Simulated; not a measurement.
## How CdS stores the work of compression

These are results of an electronic-structure code, DFT PBE, scalar-relativistic, plane waves, PAW, not measurements. Run with 420 eV cutoff, 9×9×4 k-mesh, Gaussian smearing of 0.02 eV, no spin polarisation.

The relaxed crystal:

```
Cd S
1.0
     4.19697    0.00000    0.00000
    -2.09849    3.63469    0.00000
     0.00000    0.00000    6.83145
Cd S
2 2
Direct
  0.66667 0.33333 0.50026
  0.33333 0.66667 0.00026
  0.66667 0.33333 0.87674
  0.33333 0.66667 0.37674
```

Cell and atoms were relaxed at each target pressure within the start's symmetry (P6_3mc), at zero temperature; other phases can be more stable under pressure. H = E + PV with P the target; E is the free energy at the smearing used, whose derivative the pressure is, per atom and counted from zero pressure. The mesh named is that at zero pressure; some other pressures ran on another.

```
P (GPa) V (Å³/atom) E − E0 (meV) H − H0 (meV)
      0       26.053           0.0           0.0
      1       25.550           1.6         161.0
      4       24.409          19.0         628.4
     12       22.244         122.8        1788.8
     25       19.949         383.7        3496.5
     50       16.663        1125.1        6325.1
     90       12.638        2466.4        9565.7
```

Task: Thermodynamics gives dH/dP = V along a relaxed path. Integrate V over P by the trapezoid rule and compare with the computed enthalpies.

Result: With 1 eV/Å³ = 160.22 GPa, each step adds the mean volume times ΔP / 160.22:
```csv
P (GPa),∫V dP (meV),H − H0 (meV),difference (meV)
1,161.0,161.0,0.0
4,628.8,628.4,0.3
12,1793.5,1788.8,4.7
25,3505.2,3496.5,8.8
50,6361.6,6325.1,36.5
90,10019.2,9565.7,453.5
```

The rule runs 453.5 meV high at 90 GPa. Between 25 and 50 GPa the cell collapses within the same symmetry (a 3.74 → 3.29 Å, b 3.74 → 3.29 Å, c 6.59 → 7.10 Å), so V falls steeply somewhere between these two points, and the points alone don't tell where.

Task: At 90 GPa, how much of the enthalpy change is stored energy and how much is the PV term?

Result: E rises by 2466 meV/atom and PV is 90 × 12.638 / 160.22 = 7099 meV/atom, so PV makes 74 % of ΔH. So between rival structures at high pressure a small difference in volume can outweigh the difference in energy: 1 % of this volume is worth 71.0 meV/atom at this pressure.

Task: What bulk modulus do the lowest pressures give?

Result: From the pressures that the runs reached, -1.01 GPa (26.559 Å³) and 1.05 GPa (25.550 Å³), B = −ΔP/Δln V = 2.06 / 0.0387 = 53 GPa, a mean over that range.

Task: The gap is 1.065 eV at -1.01 GPa and 1.157 eV at 1.05 GPa. What pressure coefficient and volume deformation potential follow?

Result: dE_g/dP = 44.6 meV/GPa, and a_V = dE_g/d ln V = −B dE_g/dP = -2.37 eV. If the edges move to other points of the zone within the range, this is a mean of two slopes. Gaps are Kohn–Sham gaps over the whole zone.

Time and hardware: 14 of the runs behind this (inputs of 4 atoms) took 30 s to 12 min of wall time each (median 62 s), on one thread of Arm Neoverse N1. Among them: PBE cell relaxation, 65 s. Launch command: `dft run input.yaml --threads 1 --pin off --max-ram 2560MiB --backend cpu --events-out ev --progress --plain --runs-dir out`. The hosts were shared with other jobs. The program was a development build.
